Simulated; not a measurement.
A plane-wave DFT run (scalar-relativistic PAW potentials unless the input names others): input and command.

```yaml
crystal:
  lattice:
    - [5.0815719499, -0.0002198759, 6.11249e-05]
    - [0.0002198759, -5.0815799784, -7.50255e-05]
    - [-6.11249e-05, -7.50255e-05, -5.0813804187]
  atoms:
    - { symbol: Be, position: [-2.9581e-06, 2.99133e-05, -1.58971e-05] }
    - { symbol: Be, position: [0.4999654429, 0.5000009887, -1.58953e-05] }
    - { symbol: Be, position: [0.5000289211, -2.58386e-05, 0.5000758018] }
    - { symbol: Be, position: [-3.0081e-06, 0.5000010437, 0.4999025526] }
    - { symbol: Se, position: [0.7500325321, 0.7499675657, 0.7500256563] }
    - { symbol: Se, position: [0.2499863198, 0.2500138925, 0.7499970196] }
    - { symbol: Se, position: [0.2500209708, 0.7500307583, 0.2500165907] }
    - { symbol: Se, position: [0.7499717797, 0.2499816762, 0.2500141712] }
basis:
  ecutwfc: 420
kpoints:
  mp_grid: { grid: [4, 4, 4] }
hamiltonian:
  xc: lda
scf:
  occupations: { method: tetrahedron_uncorrected }
  mixing: { algorithm: msr1, beta: 0.9 }
output:
  forces: true
  eigenvalues: true
  stress: true
```

```bash
dft run input.yaml --threads 1 --pin off --max-ram 2560MiB --backend cpu --events-out ev --progress --plain --runs-dir out
```

Abridged log:
```
Warning: the atoms were moved onto the symmetric positions of the space group found under crystal.symmetry.tolerance 1.0e-5 (fractional; ...
Basis set: ecut = 420 eV, 2553 PW (Γ)
Bands: 45, of which v1, the nominal top of the filled ones, is band 36 counted from 1 (35 counted from 0)
Symmetry: 2 space group operations
k-points: 24 of 64 (time reversal used)
SCF iter   1: F=—  HF=-21892.548057 eV  |F-HF|=—  |Δ(HF+E_count)|=         —  Δρ=4.68e-3  dr2=1.62e-2  ethr=1.77e-3  ⟨swp⟩=8.4  Hψ=4807  notcnv=0
SCF iter   2: F=—  HF=-21892.544090 eV  |F-HF|=—  |Δ(HF+E_count)|=   3.97e-3  Δρ=9.17e-4  dr2=1.12e-3  ethr=2.25e-5  ⟨swp⟩=2.2  Hψ=1744  notcnv=0  defer=79
SCF iter   3: F=—  HF=-21892.543856 eV  |F-HF|=—  |Δ(HF+E_count)|=   2.34e-4  Δρ=2.90e-4  dr2=7.36e-5  ethr=1.56e-6  ⟨swp⟩=2.1  Hψ=1526  notcnv=0  defer=79
SCF iter   4: F=—  HF=-21892.543869 eV  |F-HF|=—  |Δ(HF+E_count)|=   1.26e-5  Δρ=7.83e-5  dr2=1.21e-5  ethr=1.02e-7  ⟨swp⟩=2.2  Hψ=2009  notcnv=0  defer=79
SCF iter   5: F=—  HF=-21892.543849 eV  |F-HF|=—  |Δ(HF+E_count)|=   1.98e-5  Δρ=2.52e-5  dr2=1.09e-6  ethr=1.68e-8  ⟨swp⟩=2.2  Hψ=2025  notcnv=0  defer=79
SCF iter   6: F=-21892.543849 eV  HF=-21892.543849 eV  |F-HF|=2.14e-8  |Δ(HF+E_count)|=   2.39e-7  Δρ=4.23e-6  dr2=3.02e-8  ethr=1.39e-10  ⟨swp⟩=6.0  Hψ=4335  notcnv=0
SCF 1 converged in 6 iterations: F = -21892.543849 eV  dr2 = 3.02e-8
SCF converged after 6 iterations
Free energy (F): -21892.543849 eV
Harris-Foulkes:  -21892.543849 eV  (|F-HF|=2.14e-8)
Internal energy: -21892.543849 eV  (E = F + TS)
E sigma→0 (E₀):  -21892.543849 eV
Fermi energy:    7.217630 eV
--- Forces (eV/Å), atoms counted from 1 ---
  atom   1  Be     0.00003354     0.00073364    -0.00083351
  atom   2  Be     0.00073364     0.00003354    -0.00083351
  atom   3  Be    -0.00060942    -0.00060942     0.00127566
  atom   4  Be     0.00003465     0.00003465    -0.00228096
  atom   5  Se     0.00000552     0.00000552     0.00043604
  atom   6  Se    -0.00001984    -0.00001984     0.00060391
  atom   7  Se    -0.00018336    -0.00000194     0.00081730
  atom   8  Se    -0.00000194    -0.00018336     0.00081730
--- Stress (GPa, compression-positive) ---
        0.003727       0.004118      -0.001753
        0.004118       0.003727      -0.001753
       -0.001753      -0.001753       0.006862
  P = ⅓ Tr σ = 0.0048 GPa (0.048 kbar)
```

Apart from outputs, empty bands and the relaxation, which only the reference makes, the input differs from a reference run on usual settings in scf.occupations.width: 0.05 → not typed; scf.occupations.method: "gaussian" → "tetrahedron_uncorrected"; scf.mixing.algorithm: not typed → "msr1"; scf.mixing.beta: not typed → 0.9. The reference, at the same geometry, ended its own course with pressure 0.00 GPa, largest force 0.002 eV/Å, gap on the mesh 2.40 eV. This run converged in 6 SCF iterations with an energy at zero smearing within 0.01 meV/atom of the reference's, pressure 0.00 GPa, largest force 0.002 eV/Å, gap on the mesh 2.40 eV.

The run took 8.8 s on 1 thread of Intel(R) Xeon(R) Platinum 8375C CPU @ 2.90GHz (Ice Lake) (shared host), peak memory 0.4 GiB.